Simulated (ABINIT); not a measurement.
# Sr3SnO (Pm-3m) in ABINIT: settings compared

One crystal, Sr3SnO, is run at these levels: PBEsol, LDA; tasks: single point.

Everything below comes from runs of ABINIT 10.8.3 (patched build). Logs are shortened: lines on timing, memory, paths and dates and some standing lists are left out, and cuts for length are marked. The log counts tension as positive stress, the text compression.

### Step 1. The crystal as given

Symmetry: Pm-3m, No. 221, cubic system. The conventional cell has a = 5.120 Å, b = 5.120 Å, c = 5.120 Å, α = 90.00°, β = 90.00°, γ = 90.00°. Sn (site symmetry m-3m) is surrounded by 12 Sr at 3.62 Å. Sr (site symmetry 4/mmm) has 2 O at 2.56 Å as nearest neighbours. Around O (site symmetry m-3m) lie 6 Sr at 2.56 Å.

### Step 2. Single point, PBEsol

run.abi

```
pp_dirpath "./"
pseudos "Sn.upf, Sr.upf, O.upf"

acell 5.12 5.12 5.12 Angstrom
rprim
     1.0000000000     0.0000000000     0.0000000000
     0.0000000000     1.0000000000     0.0000000000
     0.0000000000     0.0000000000     1.0000000000
ntypat 3
znucl 50 38 8
natom 5
typat 1 2 2 2 3
xcart
     0.0000000000     0.0000000000     0.0000000000
     2.5600000000     2.5600000000     0.0000000000
     2.5600000000     0.0000000000     2.5600000000
     0.0000000000     2.5600000000     2.5600000000
     2.5600000000     2.5600000000     2.5600000000 Angstrom

ecut 36.0

kptopt 1
ngkpt 4 4 4
nshiftk 1
shiftk 0.0 0.0 0.0

ixc -116133

nband 30
occopt 3
tsmear 0.05 eV

nstep 100
tolvrs 1.0e-10

iomode 3
prtwf 0
prteig 0
prtebands 0
enunit 2
prtden 1
prtvha 1
prtvclmb 1
prtpot 1
prtelf 1
```

Potentials or basis: PseudoDojo NC SR PBEsol v0.4.1 standard.

Launch:

```console
$ abinit run.abi > log 2>&1
```

run.abo:

```text
.Version 10.8.3 of ABINIT
 Symmetries : space group Pm -3 m (#221); Bravais cP (primitive cubic)
================================================================================
 Values of the parameters that define the memory need of the present run
     intxc =       0    ionmov =       0      iscf =       7    lmnmax =       6
     lnmax =       6     mgfft =      54  mpssoang =       3    mqgrid =    3001
     natom =       5  nloc_mem =       1    nspden =       1   nspinor =       1
    nsppol =       1      nsym =      48    n1xccc =    2501    ntypat =       3
    occopt =       3   xclevel =       2
       mpw =        9412          nfft =      157464          nkpt =          10
================================================================================
================================================================================

--------------------------------------------------------------------------------
------------- Echo of variables that govern the present computation ------------
--------------------------------------------------------------------------------
 -outvars: echo values of preprocessed input variables --------
            acell      9.6753977646E+00  9.6753977646E+00  9.6753977646E+00 Bohr
              amu      1.18710000E+02  8.76200000E+01  1.59994000E+01
             ecut      3.60000000E+01 Hartree
           enunit           2
              ixc     -116133
         kptrlatt        4    0    0      0    4    0      0    0    4
          kptrlen      3.87015911E+01
            natom           5
            nband          30
            ngfft          54      54      54
             nkpt          10
            nstep         100
             nsym          48
           ntypat           3
           occopt           3
        prtebands           0
           prteig           0
           prtelf           1
           prtpot           1
         prtvclmb           1
           prtvha           1
            prtwf           0
          spgroup         221
           tolvrs      1.00000000E-10
           tsmear      1.83746611E-03 Hartree
            typat      1  2  2  2  3
           xangst      0.0000000000E+00  0.0000000000E+00  0.0000000000E+00
                       2.5600000000E+00  2.5600000000E+00  0.0000000000E+00
                       2.5600000000E+00  0.0000000000E+00  2.5600000000E+00
                       0.0000000000E+00  2.5600000000E+00  2.5600000000E+00
                       2.5600000000E+00  2.5600000000E+00  2.5600000000E+00
            xcart      0.0000000000E+00  0.0000000000E+00  0.0000000000E+00
                       4.8376988823E+00  4.8376988823E+00  0.0000000000E+00
                       4.8376988823E+00  0.0000000000E+00  4.8376988823E+00
                       0.0000000000E+00  4.8376988823E+00  4.8376988823E+00
                       4.8376988823E+00  4.8376988823E+00  4.8376988823E+00
             xred      0.0000000000E+00  0.0000000000E+00  0.0000000000E+00
                       5.0000000000E-01  5.0000000000E-01  0.0000000000E+00
                       5.0000000000E-01  0.0000000000E+00  5.0000000000E-01
                       0.0000000000E+00  5.0000000000E-01  5.0000000000E-01
                       5.0000000000E-01  5.0000000000E-01  5.0000000000E-01
            znucl       50.00000   38.00000    8.00000

================================================================================

 chkinp: Checking input parameters for consistency.

================================================================================
== DATASET  1 ==================================================================

--- !DatasetInfo
iteration_state: {dtset: 1, }
dimensions: {natom: 5, nkpt: 10, mband: 30, nsppol: 1, nspinor: 1, nspden: 1, mpw: 9412, }
cutoff_energies: {ecut:  36.0, pawecutdg:  -1.0, }
electrons: {nelect:   5.00000000E+01, charge:   0.00000000E+00, occopt:   3.00000000E+00, tsmear:   1.83746611E-03, }
meta: {optdriver: 0, ionmov: 0, optcell: 0, iscf: 7, paral_kgb: 0, }
...

 Real(R)+Recip(G) space primitive vectors, cartesian coordinates (Bohr,Bohr^-1):
 R(1)=  9.6753978  0.0000000  0.0000000  G(1)=  0.1033549  0.0000000  0.0000000
 R(2)=  0.0000000  9.6753978  0.0000000  G(2)=  0.0000000  0.1033549  0.0000000
 R(3)=  0.0000000  0.0000000  9.6753978  G(3)=  0.0000000  0.0000000  0.1033549
 Unit cell volume ucvol=  9.0574613E+02 bohr^3
 Angles (23,13,12)=  9.00000000E+01  9.00000000E+01  9.00000000E+01 degrees

 getcut: wavevector=  0.0000  0.0000  0.0000  ngfft=  54  54  54
         ecut(hartree)=     36.000   => boxcut(ratio)=   2.06637

--- Pseudopotential description ------------------------------------------------
- pspini: atom type   1  psp file is ./Sn.upf
12 -116133 2 -1 1628                          pspcod,pspxc,lmax,lloc,mmax
     nproj     2     2     2

- pspini: atom type   2  psp file is ./Sr.upf
12 -116133 2 -1 1834                          pspcod,pspxc,lmax,lloc,mmax
     nproj     2     2     2

- pspini: atom type   3  psp file is ./O.upf
12 -116133 2 -1 936                           pspcod,pspxc,lmax,lloc,mmax
     nproj     2     2     1

   3.80342491E+03                                ecore*ucvol(ha*bohr**3)
--------------------------------------------------------------------------------

================================================================================

--- !BeginCycle
iteration_state: {dtset: 1, }
solver: {iscf: 7, nstep: 100, nline: 4, wfoptalg: 0, }
tolerances: {tolvrs: 1.00E-10, }
...

     iter   Etot(hartree)      deltaE(h)  residm     vres2
 ETOT  1  -196.80032230900    -1.968E+02 4.282E-01 1.634E+03
 ETOT  2  -197.19039115150    -3.901E-01 6.091E-02 3.084E+03
 ETOT  3  -197.87930596309    -6.889E-01 1.279E-02 1.938E+02
 ETOT  4  -197.90706099413    -2.776E-02 2.718E-03 9.146E+01
 ETOT  5  -197.90594014270     1.121E-03 2.418E-03 5.907E+01
 ETOT  6  -197.91940356501    -1.346E-02 1.021E-03 9.495E+00
 ETOT  7  -197.92154832606    -2.145E-03 1.403E-03 4.458E-01
 ETOT  8  -197.92160014145    -5.182E-05 3.875E-04 9.123E-02
 ETOT  9  -197.92162146026    -2.132E-05 4.427E-04 1.033E-02
 ETOT 10  -197.92162423078    -2.771E-06 1.263E-04 1.406E-05
 ETOT 11  -197.92162422082     9.959E-09 1.299E-04 4.284E-05
 ETOT 12  -197.92162423358    -1.276E-08 3.960E-05 3.183E-07
[... 47 lines left out ...]
- [  0.0000E+00,   5.0000E-01,   5.0000E-01, Sr]
- [  5.0000E-01,   5.0000E-01,   5.0000E-01,  O]
cartesian_forces: # hartree/bohr
- [ -0.00000000E+00,  -0.00000000E+00,  -0.00000000E+00, ]
- [ -0.00000000E+00,  -0.00000000E+00,  -0.00000000E+00, ]
- [ -0.00000000E+00,  -0.00000000E+00,  -0.00000000E+00, ]
- [ -0.00000000E+00,  -0.00000000E+00,  -0.00000000E+00, ]
- [ -0.00000000E+00,  -0.00000000E+00,  -0.00000000E+00, ]
force_length_stats: {min:   0.00000000E+00, max:   0.00000000E+00, mean:   0.00000000E+00, }
...

 Integrated electronic density in atomic spheres:
 ------------------------------------------------
 Atom  Sphere_radius  Integrated_density
    1        2.00000         10.51641691
    2        2.00000          6.71841231
    3        2.00000          6.71841231
    4        2.00000          6.71841231
    5        2.00000          6.07118030
================================================================================

 ----iterations are completed or convergence reached----

 Mean square residual over all n,k,spin=   43.239E-09; max=  12.165E-06
 reduced coordinates (array xred) for    5 atoms
       0.000000000000      0.000000000000      0.000000000000
       0.500000000000      0.500000000000      0.000000000000
       0.500000000000      0.000000000000      0.500000000000
       0.000000000000      0.500000000000      0.500000000000
       0.500000000000      0.500000000000      0.500000000000
 rms dE/dt=  0.0000E+00; max dE/dt=  0.0000E+00; dE/dt below (all hartree)
    1       0.000000000000      0.000000000000      0.000000000000
    2       0.000000000000      0.000000000000      0.000000000000
    3       0.000000000000      0.000000000000      0.000000000000
    4       0.000000000000      0.000000000000      0.000000000000
    5       0.000000000000      0.000000000000      0.000000000000

 cartesian coordinates (angstrom) at end:
    1      0.00000000000000     0.00000000000000     0.00000000000000
    2      2.56000000000000     2.56000000000000     0.00000000000000
    3      2.56000000000000     0.00000000000000     2.56000000000000
    4      0.00000000000000     2.56000000000000     2.56000000000000
    5      2.56000000000000     2.56000000000000     2.56000000000000

 cartesian forces (hartree/bohr) at end:
    1     -0.00000000000000    -0.00000000000000    -0.00000000000000
    2     -0.00000000000000    -0.00000000000000    -0.00000000000000
    3     -0.00000000000000    -0.00000000000000    -0.00000000000000
    4     -0.00000000000000    -0.00000000000000    -0.00000000000000
    5     -0.00000000000000    -0.00000000000000    -0.00000000000000
 frms,max,avg= 0.0000000E+00 0.0000000E+00   0.000E+00  0.000E+00  0.000E+00 h/b

 cartesian forces (eV/Angstrom) at end:
    1     -0.00000000000000    -0.00000000000000    -0.00000000000000
    2     -0.00000000000000    -0.00000000000000    -0.00000000000000
    3     -0.00000000000000    -0.00000000000000    -0.00000000000000
    4     -0.00000000000000    -0.00000000000000    -0.00000000000000
    5     -0.00000000000000    -0.00000000000000    -0.00000000000000
 frms,max,avg= 0.0000000E+00 0.0000000E+00   0.000E+00  0.000E+00  0.000E+00 e/A
 length scales=  9.675397764648  9.675397764648  9.675397764648 bohr
              =  5.120000000000  5.120000000000  5.120000000000 angstroms
 Fermi (or HOMO) energy (hartree) =   0.26527   Average Vxc (hartree)=  -0.35760
 Eigenvalues (hartree) for nkpt=  10  k points:
 kpt#   1, nband= 30, wtk=  0.01563, kpt=  0.0000  0.0000  0.0000 (reduced coord)
  -1.05237   -1.04761   -1.04761   -0.48870   -0.48870   -0.48870   -0.48844   -0.48844
  -0.40963   -0.40564   -0.40564   -0.40564   -0.38884   -0.38884   -0.38884   -0.38118
  -0.38118   -0.38118   -0.00327    0.13306    0.13306    0.13306    0.25635    0.25635
   0.26660    0.26660    0.26660    0.28348    0.28348    0.28348
      occupation numbers for kpt#   1
   2.00000    2.00000    2.00000    2.00000    2.00000    2.00000    2.00000    2.00000
   2.00000    2.00000    2.00000    2.00000    2.00000    2.00000    2.00000    2.00000
   2.00000    2.00000    2.00000    2.00000    2.00000    2.00000    1.98456    1.98456
   0.65513    0.65513    0.65513    0.00010    0.00010    0.00010
 prteigrs : prtvol=0 or 1, do not print more k-points.

 Fermi (or HOMO) energy (eV) =   7.21847   Average Vxc (eV)=  -9.73073
 Eigenvalues (   eV  ) for nkpt=  10  k points:
 kpt#   1, nband= 30, wtk=  0.01563, kpt=  0.0000  0.0000  0.0000 (reduced coord)
 -28.63641  -28.50679  -28.50679  -13.29819  -13.29819  -13.29819  -13.29113  -13.29113
 -11.14650  -11.03789  -11.03789  -11.03789  -10.58098  -10.58098  -10.58098  -10.37232
 -10.37232  -10.37232   -0.08899    3.62080    3.62080    3.62080    6.97565    6.97565
   7.25444    7.25444    7.25444    7.71396    7.71396    7.71396
 prteigrs : prtvol=0 or 1, do not print more k-points.

--- !EnergyTerms
iteration_state     : {dtset: 1, }
comment             : Components of total free energy in Hartree
kinetic             :  8.53849824791094E+01
hartree             :  3.97573293122371E+01
xc                  : -5.09691136533544E+01
Ewald energy        : -1.30099774628868E+02
psp_core            :  4.19921742412555E+00
local_psp           : -1.36932218636946E+02
non_local_psp       : -9.26192059052802E+00
internal            : -1.97921498294224E+02
'-kT*entropy'       : -1.25939383557803E-04
total_energy        : -1.97921624233608E+02
total_energy_eV     : -5.38572176345262E+03
band_energy         : -1.70993892767500E+01
...

 Cartesian components of stress tensor (hartree/bohr^3)
  sigma(1 1)=  3.43863377E-05  sigma(3 2)=  0.00000000E+00
  sigma(2 2)=  3.43863377E-05  sigma(3 1)=  0.00000000E+00
  sigma(3 3)=  3.43863377E-05  sigma(2 1)=  0.00000000E+00

-Cartesian components of stress tensor (GPa)         [Pressure= -1.0117E+00 GPa]
- sigma(1 1)=  1.01168098E+00  sigma(3 2)=  0.00000000E+00
- sigma(2 2)=  1.01168098E+00  sigma(3 1)=  0.00000000E+00
- sigma(3 3)=  1.01168098E+00  sigma(2 1)=  0.00000000E+00

== END DATASET(S) ==============================================================
================================================================================

 -outvars: echo values of variables after computation  --------
            acell      9.6753977646E+00  9.6753977646E+00  9.6753977646E+00 Bohr
           etotal     -1.9792162423E+02
            fcart     -0.0000000000E+00 -0.0000000000E+00 -0.0000000000E+00
                      -0.0000000000E+00 -0.0000000000E+00 -0.0000000000E+00
                      -0.0000000000E+00 -0.0000000000E+00 -0.0000000000E+00
                      -0.0000000000E+00 -0.0000000000E+00 -0.0000000000E+00
                      -0.0000000000E+00 -0.0000000000E+00 -0.0000000000E+00
           strten      3.4386337663E-05  3.4386337663E-05  3.4386337663E-05
                       0.0000000000E+00  0.0000000000E+00  0.0000000000E+00
           xangst      0.0000000000E+00  0.0000000000E+00  0.0000000000E+00
                       2.5600000000E+00  2.5600000000E+00  0.0000000000E+00
                       2.5600000000E+00  0.0000000000E+00  2.5600000000E+00
                       0.0000000000E+00  2.5600000000E+00  2.5600000000E+00
                       2.5600000000E+00  2.5600000000E+00  2.5600000000E+00
             xred      0.0000000000E+00  0.0000000000E+00  0.0000000000E+00
                       5.0000000000E-01  5.0000000000E-01  0.0000000000E+00
                       5.0000000000E-01  0.0000000000E+00  5.0000000000E-01
                       0.0000000000E+00  5.0000000000E-01  5.0000000000E-01
                       5.0000000000E-01  5.0000000000E-01  5.0000000000E-01
 Calculation completed.
```

It took 85 s on 1 thread of Intel Xeon 6975P-C (Granite Rapids), shared host; peak memory 0.13 GiB.

Results:

| Property | Result |
| --- | --- |
| Free energy | -5385.7218 eV |
| Pressure | -1.0 GPa |
| Band gap on the k mesh | none (metal or under the smearing width) |
| Valence electrons inside the program's atomic spheres | Sn 10.52; Sr 6.72; O 6.07 |

### Step 3. Single point, PBEsol

run.abi

```
# Pseudopotentials
pp_dirpath "./"
pseudos "Sn.GGA_PBE-JTH.xml, Sr.GGA_PBE-JTH.xml, O.GGA_PBE-JTH.xml"

# Structure
acell 3*1.0
rprim
     9.6753977581     0.0000000000     0.0000000000
     0.0000000000     9.6753977581     0.0000000000
     0.0000000000     0.0000000000     9.6753977581
ntypat 3
znucl 50 38 8
natom 5
typat 1 2 2 2 3
xred
     0.0000000000     0.0000000000     0.0000000000
     0.5000000000     0.5000000000     0.0000000000
     0.5000000000     0.0000000000     0.5000000000
     0.0000000000     0.5000000000     0.5000000000
     0.5000000000     0.5000000000     0.5000000000

# Plane-wave basis
ecut 18.0
pawecutdg 36.0

# k points
kptopt 1
ngkpt 4 4 4
nshiftk 1
shiftk 0.0 0.0 0.0

# Exchange and correlation
ixc -116133

# Bands and occupations
nband 30
occopt 3
tsmear 0.05 eV

# SCF cycle
nstep 100
tolvrs 1.0e-9

# Output
iomode 3
prtwf 0
prtden 0
prteig 0
prtebands 0
enunit 2
prtvol 2
```

Potentials or basis: JTH PAW PBE v2.0.

Launch:

```console
$ abinit run.abi > log 2>&1
```

Run time: 49 s. Hardware: 1 thread of Intel Xeon Platinum 8488C (Sapphire Rapids), shared host; peak memory 0.15 GiB.

Results (log left out):

- Free energy: -4873.5527 eV
- Band gap on the k mesh: none (metal or under the smearing width)
- Valence electrons inside the program's atomic spheres: Sn 11.97; Sr 7.31; O 4.52

Levels at points of the mesh, in eV from the Fermi level:
```tsv
k point	band 22	band 23	band 24	band 25	band 26	band 27	band 28	band 29
(0.00, 0.00, 0.00)	-3.59	-0.24	-0.24	0.04	0.04	0.04	0.50	0.50
(0.50, 0.00, 0.00)	-3.72	-2.98	-0.90	-0.90	1.00	1.06	2.16	2.34
(0.50, 0.50, 0.00)	-3.86	-2.05	-2.05	-1.20	1.52	2.17	2.17	2.17
(0.50, 0.50, 0.50)	-5.03	-1.12	-1.12	-1.12	0.79	0.79	0.79	2.77
```

Caveat: the cutoff is too short for stress, so the log's stress isn't used; the PAW data sets were made with another functional, which shifts forces and pressure a little.

### Step 4. Single point, LDA

run.abi

```
# Pseudopotentials
pp_dirpath "./"
pseudos "Sn.upf, Sr.upf, O.upf"

# Structure
acell 3*1.0 Angstrom
rprim
     5.1200000000     0.0000000000     0.0000000000
     0.0000000000     5.1200000000     0.0000000000
     0.0000000000     0.0000000000     5.1200000000
ntypat 3
znucl 50 38 8
natom 5
typat 1 2 2 2 3
xred
     0.0000000000     0.0000000000     0.0000000000
     0.5000000000     0.5000000000     0.0000000000
     0.5000000000     0.0000000000     0.5000000000
     0.0000000000     0.5000000000     0.5000000000
     0.5000000000     0.5000000000     0.5000000000

# Plane-wave basis
ecut 36.0

# k points
kptopt 1
ngkpt 4 4 4
nshiftk 1
shiftk 0.0 0.0 0.0

# Exchange and correlation
ixc 7

# Bands and occupations
nband 30
occopt 3
tsmear 0.00183747

# SCF cycle
nstep 100
tolvrs 1.0e-10

# Output
iomode 3
prtwf 0
prteig 0
prtebands 0
enunit 2
prtden 1
prtvha 1
prtvclmb 1
prtpot 1
prtelf 1
```

Potentials or basis: PseudoDojo NC SR LDA v0.4.1 standard.

Launch:

```console
$ abinit run.abi > log 2>&1
```

Wall time 63 s (1 thread of AMD EPYC 9R45 (Zen 5), shared host); peak memory 0.12 GiB.

It converged, with:

```
Free energy                                           : -5390.9967 eV
Band gap on the k mesh                                : none (metal or under the smearing width)
Valence electrons inside the program's atomic spheres : Sn 10.53; Sr 6.71; O 6.06
```

Levels at points of the mesh, in eV from the Fermi level:
```tsv
k point	band 23	band 24	band 25	band 26	band 27	band 28
(0.00, 0.00, 0.00)	-0.26	-0.26	0.04	0.04	0.04	0.42
(0.50, 0.00, 0.00)	-2.99	-0.91	-0.91	0.91	1.05	2.10
(0.50, 0.50, 0.00)	-2.05	-2.05	-1.21	1.46	2.10	2.10
(0.50, 0.50, 0.50)	-1.09	-1.09	-1.09	0.73	0.73	0.73
```

Caveat: the cutoff is too short for stress, so the log's stress isn't used.

### Step 5. Overview

| level | potentials or basis | cutoff (eV) | fine-grid cutoff | gap on the mesh (eV) |
| --- | --- | --- | --- | --- |
| PBEsol | PseudoDojo NC SR PBEsol v0.4.1 standard | 980 | - | none |
| PBEsol | JTH PAW PBE v2.0 | 490 | 979.61 eV | none |
| LDA | PseudoDojo NC SR LDA v0.4.1 standard | 980 | - | none |

Alike in all rows: task single point; no spin polarisation; cell as given; k mesh 4 × 4 × 4; smearing fermi-dirac 0.05 eV.

Caveats: the PAW data sets were made with another functional, which shifts forces and pressure a little (some runs).

Total energies depend on the potentials used, so only differences within one code and one set of settings carry meaning.
